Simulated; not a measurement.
MgZn2O3 (P-3m1) from a database of computed structures at its r2SCAN geometry, run in a PAW code at 2 levels of theory. (Simulation; spin polarisation is off.)

The r2SCAN input:
```yaml
crystal:
  lattice:
    - [3.0057061992, 0.0, 0.0]
    - [-1.5028530996, 2.6030179248, 0.0]
    - [0.0, 0.0, 7.3429055976]
  atoms:
    - { symbol: Mg, position: [0.0, 0.0, 0.0] }
    - { symbol: Zn, position: [0.3333333333, 0.6666666667, 0.668289834] }
    - { symbol: Zn, position: [0.6666666667, 0.3333333333, 0.331710166] }
    - { symbol: O, position: [0.3333333333, 0.6666666667, 0.1613721611] }
    - { symbol: O, position: [0.6666666667, 0.3333333333, 0.8386278389] }
    - { symbol: O, position: [0.0, 0.0, 0.5] }
kpoints:
  mp_grid: { grid: [12, 12, 4] }
  band_path:
    path:
      - [0.0, 0.0, 0.0]
      - [0.5, 0.0, 0.0]
      - [0.3333333333, 0.3333333333, 0.0]
      - [0.0, 0.0, 0.5]
      - [0.5, 0.0, 0.5]
      - [0.3333333333, 0.3333333333, 0.5]
    npoints: 1
hamiltonian:
  xc: r2scan
scf:
  occupations: { method: fixed }
  n_extra_bands: 5
output:
  forces: true
  stress: true
  eigenvalues: true
```

Main results, then, where recorded, the levels near the gap in eV from the Fermi energy (columns number the bands from 0), one row a point of the path (Γ, M, K, A, L, H):
```
Crystal: 6 atoms, lattice volume = 57.450 Å³
Symmetry: 12 space group operations
Space group: P-3m1 (ITA 164)
```
```
Basis set: ecut = 500 eV, 1515 PW (Γ)
k-points: 69 of 576
SCF 1 converged in 7 iterations: F = -10287.780651 eV  dr2 = 4.01e-8
Free energy (F): -10287.780651 eV
Fermi energy:    9.239864 eV
--- Forces (eV/Å), atoms counted from 1 ---
  atom   1  Mg      0.00000      0.00000      0.00000
  atom   2  Zn      0.00000      0.00000      0.00143
  atom   3  Zn      0.00000      0.00000    -0.00143
  atom   4  O       0.00000      0.00000    -0.00183
  atom   5  O       0.00000      0.00000      0.00183
  atom   6  O       0.00000      0.00000      0.00000
--- Stress (GPa, compression-positive) ---
        0.031858       0.000000       0.000000
        0.000000       0.031858       0.000000
        0.000000       0.000000      -0.033148
  P = ⅓ Tr σ = 0.0102 GPa (0.102 kbar)
```
```tsv
band_21	band_22	band_23	band_24	band_25	band_26	band_27	band_28
-1.044	-0.946	-0.946	0.000	0.000	2.622	6.381	6.569
-2.465	-1.648	-1.204	-0.716	-0.326	6.201	7.845	8.317
-2.977	-2.639	-1.077	-1.077	-0.540	8.312	8.312	9.487
-1.315	-0.592	-0.592	-0.106	-0.106	3.894	4.964	6.950
-2.269	-2.136	-1.557	-0.157	-0.120	6.590	6.927	8.306
-2.889	-2.091	-1.375	-1.375	-0.851	8.461	8.461	9.832
```

r2SCAN gives a direct gap of 2.62 eV at Γ.

HSE06. Against the first input these blocks differ (the band path and keys that only write files left aside):
```yaml
kpoints:
  mp_grid: { grid: [6, 6, 2] }
hamiltonian:
  xc: hse06
```

```
Basis set: ecut = 420 eV, 1057 PW (Γ)
k-points: 14 of 72
SCF 1 stopped early in 3 iterations: F = -10267.193522 eV  dr2 = 1.02e-4
Exchange kernel: α = 0.2500, screened, ω = 0.2079 Å⁻¹, Wigner–Seitz truncation, v(0) = 1035.3341 eV·Å³, q-mesh 6×6×2
SCF 2 stopped early in 7 iterations: F = -10267.242478 eV  dr2 = 2.34e-6
hybrid outer 1: dexx = +2.972e-2 eV, tail = 1.39e-4 eV
SCF 3 converged in 5 iterations: F = -10267.240946 eV  dr2 = 1.23e-9
hybrid outer 2: dexx = +2.059e-6 eV, tail = 4.49e-8 eV, Δε = 4.51e-3 eV, ΔF = 8.25e-3 eV/Å
SCF 4 converged in 2 iterations: F = -10267.240946 eV  dr2 = 9.92e-10
hybrid outer 3: dexx = +6.830e-10 eV, tail = 3.12e-9 eV, Δε = 1.01e-4 eV, ΔF = 2.16e-4 eV/Å
Free energy (F): -10267.240946 eV
Fermi energy:    8.296887 eV
--- Forces (eV/Å), atoms counted from 1 ---
  atom   1  Mg      0.00000      0.00000      0.00000
  atom   2  Zn      0.00000      0.00000      0.02912
  atom   3  Zn      0.00000      0.00000    -0.02912
  atom   4  O       0.00000      0.00000    -0.00272
  atom   5  O       0.00000      0.00000      0.00272
  atom   6  O       0.00000      0.00000      0.00000
--- Stress (GPa, compression-positive) ---
        0.442696       0.000000       0.000000
        0.000000       0.442696       0.000000
        0.000000       0.000000       0.491571
  P = ⅓ Tr σ = 0.4590 GPa (4.590 kbar)
```
```tsv
band_21	band_22	band_23	band_24	band_25	band_26	band_27	band_28
-0.884	-0.884	-0.870	0.000	0.000	3.758	7.616	7.647
-2.403	-1.744	-1.201	-0.847	-0.382	7.534	8.972	9.563
-3.343	-3.054	-1.136	-1.136	-0.623	9.746	9.746	10.632
-1.163	-0.503	-0.503	-0.115	-0.115	5.076	6.108	8.017
-2.302	-2.195	-1.605	-0.186	-0.151	7.853	8.112	9.642
-3.101	-2.349	-1.476	-1.476	-0.976	9.940	9.940	11.019
```

HSE06 gives a direct gap of 3.76 eV at Γ. The mean stress, +0.5 GPa, is small, and the program warns that its thresholds are loose for a hybrid's stress.

The hybrids run on coarser meshes, which limits their stresses and small splittings of levels.

Totals of different functionals can't be compared.

Time and hardware: 5 timed runs behind this (inputs of 6 atoms) took 1.8 to 20 s of wall time each (median 6.8 s), on 4 threads of Intel Xeon 6975P-C (Granite Rapids). Of these: r2SCAN single point, 2.9 s; r2SCAN relaxation, 10 s; HSE06 single point, 20 s. Launch command: `dft run input.yaml --threads 4 --pin off --max-ram 5529MiB --backend cpu --events-out ev --progress --plain --runs-dir out`. Each time covers all that its run computed. The hosts were shared with other jobs. The program was a development build.
